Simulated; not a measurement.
**Gd₂InGe₂**

The computed numbers are results of PBE, scalar-relativistic (collinear spin) in a plane-wave PAW code at 420 eV, 4×4×6 k-mesh, Gaussian smearing of 0.05 eV. The datasets are the program's generated set soft_2.

```
CELL_PARAMETERS angstrom
7.50591 0.00000 0.00000
0.00000 7.50591 0.00000
0.00000 0.00000 4.23084
ATOMIC_POSITIONS crystal
Gd 0.17863 0.67863 0.50000
Gd 0.32137 0.17863 0.50000
Gd 0.82137 0.32137 0.50000
Gd 0.67863 0.82137 0.50000
In 0.00000 0.00000 0.00000
In 0.50000 0.50000 0.00000
Ge 0.38042 0.88042 0.00000
Ge 0.11958 0.38042 0.00000
Ge 0.61958 0.11958 0.00000
Ge 0.88042 0.61958 0.00000
```

The chain of runs began from a measured cell (COD), expanded in volume.

Magnetic state: ferromagnetic, site spin moments Gd 6.95 μB.

The cell has space group P4/mbm (read at 0.01 Å). In it the stress is 0.01, 0.01, 0.00, 0.00, 0.00, 0.00 GPa and the largest force component 0.004 eV/Å. Each change below starts from this cell, without further relaxation. Stress is in GPa, positive in compression, in the order xx, yy, zz, yz, xz, xy; energies are counted from the cell above and are free energies with the smearing's entropy, which match forces and stress in a metal.

**Question.** What happens when atom 6 (In) is moved by 0.20 Å along y?

**Answer.** The energy changes by 80.4 meV per cell, and the force on it along the shift is -0.827 eV/Å (−F/u = 4.13 eV/Å²). Stress: 0.09, 0.34, 0.10, 0.00, 0.00, -0.06.
| atom | Fx (eV/Å) | Fy | Fz |
| --- | --- | --- | --- |
| Gd1 | -0.126 | 0.026 | 0.000 |
| Gd2 | 0.098 | 0.129 | 0.000 |
| Gd3 | -0.109 | 0.027 | 0.000 |
| Gd4 | 0.143 | 0.187 | 0.000 |
| In5 | -0.068 | -0.009 | 0.000 |
| In6 | 0.014 | -0.827 | 0.000 |
| Ge7 | -0.073 | 0.283 | 0.000 |
| Ge8 | 0.081 | 0.042 | 0.000 |
| Ge9 | -0.033 | 0.107 | 0.000 |
| Ge10 | 0.072 | 0.035 | 0.000 |
In a harmonic crystal the energy would rise by −½F·u = ½ × 4.13 × 0.20² eV = 82.7 meV, which matches.

**Question.** What happens when atom 4 (Gd) is moved by 0.05 Å along z?

**Answer.** The energy changes by 7.8 meV per cell, and the force on it along the shift is -0.314 eV/Å (−F/u = 6.28 eV/Å²). Stress: 0.03, 0.03, 0.01, 0.01, -0.01, 0.00.
```
atom  Fx (eV/Å)      Fy      Fz
 Gd1      0.000   0.000   0.003
 Gd2      0.000   0.000  -0.014
 Gd3      0.000   0.000   0.003
 Gd4      0.000   0.000  -0.314
 In5      0.002   0.001   0.025
 In6     -0.001  -0.002   0.025
 Ge7     -0.003   0.005   0.083
 Ge8     -0.004   0.004   0.008
 Ge9     -0.005   0.003   0.083
Ge10      0.010  -0.010   0.098
```
In a harmonic crystal the energy would rise by −½F·u = ½ × 6.28 × 0.05² eV = 7.8 meV, which matches.

**Question.** A single strain component, atoms carried along, gave the stress 2.00, 0.89, 0.91, 0.00, 0.00, 0.00. Which component, and about how large?

**Answer.** An engineering strain of -2 % in xx; the energy changes by 29.8 meV per cell.

**Question.** A single strain component, atoms carried along, gave the stress 0.01, 0.03, 0.01, -0.48, 0.00, 0.00. Which component, and about how large?

**Answer.** An engineering strain of 1 % in yz; the energy changes by 3.6 meV per cell.

Without a U the 4f levels of Gd lie too near the Fermi level, so their share of the states there, and what hangs on it, is overstated. Spin–orbit coupling, which matters for such heavy elements, is left out. The run wasn't fully tested for a lower electronic state. Site moments are of spin, integrated over atomic spheres. The relaxed cell is 5 % larger in volume than the cell of this structure in the Crystallography Open Database (22.78 Å³/atom, 2005).

Cost: 5 timed runs behind this (inputs of 10 atoms) took 53 s to 2.5 min of wall time each (median 74 s), on 4 threads of AMD EPYC 7R43 (Zen 3). Launch command: `dft run input.yaml --threads 4 --pin off --max-ram 8192MiB --backend cpu --events-out ev --progress --plain --runs-dir out`. The hosts were shared, and the program was a development build.
